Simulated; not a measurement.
# Ti3AlN: generalised stacking fault

Method: DFT PBE, scalar-relativistic, plane waves, PAW. The runs took a 420 eV cutoff, a Γ-centred 11×11×4 mesh and Gaussian smearing (0.15 eV). No spin polarisation. Energies are free energies at this smearing, counted from the undisturbed cell; pressure is positive in compression.

The starting cell (relaxed at this level; with this scan's settings it stands at 0.1 GPa; it needn't be the usual structure):

```xyz
15
Lattice="0.0000 -4.1267 0.0000 0.0000 0.0000 -4.1267 12.3800 0.0000 0.0000" Properties=species:S:1:pos:R:3 pbc="T T T"
Ti    1.0315    0.0000   -2.0633
Ti    5.1581    0.0000   -2.0633
Ti    9.2848    0.0000   -2.0633
Ti    1.0315   -2.0633    0.0000
Ti    5.1581   -2.0633    0.0000
Ti    9.2848   -2.0633    0.0000
Ti    3.0948   -2.0633   -2.0633
Ti    7.2215   -2.0633   -2.0633
Ti   11.3481   -2.0633   -2.0633
Al   11.3481    0.0000    0.0000
Al    3.0948    0.0000    0.0000
Al    7.2215    0.0000    0.0000
N     1.0315   -2.0633   -2.0633
N     5.1581   -2.0633   -2.0633
N     9.2848   -2.0633   -2.0633
```

The cut lies on the cell's a–b face, a (1 0 0) plane (indices in the standard cell, whose axes needn't be the Cartesian ones shown) of area 17.03 Å², between layers 2.06 Å apart. Vector c is tilted by f times 1·a + 0·b (length 4.127 Å) with the atoms' Cartesian places fixed: one unrelaxed fault a cell. The cell is metallic on the mesh throughout.

```
     f  γ (mJ/m²) shear traction, the slope of γ along the slip (GPa)
0.0000          0                                                  0.0
0.1000        353                                                 18.1
0.2000          ?                                                    ?
0.4000       4857                                                 26.1
```

By symmetry 0.6000 repeats 0.4000, 0.8000 repeats 0.2000 in energy; the slope of the energy along the path changes sign there.

(1) Give the withheld values.

Results:

(1) γ (mJ/m²) at f = 0.2000: 1530; shear traction, the slope of γ along the slip (GPa) at f = 0.2000: 38.2.

Cost: 4 runs of about 14 core-minutes in all, on Arm Neoverse V2 (shared hosts).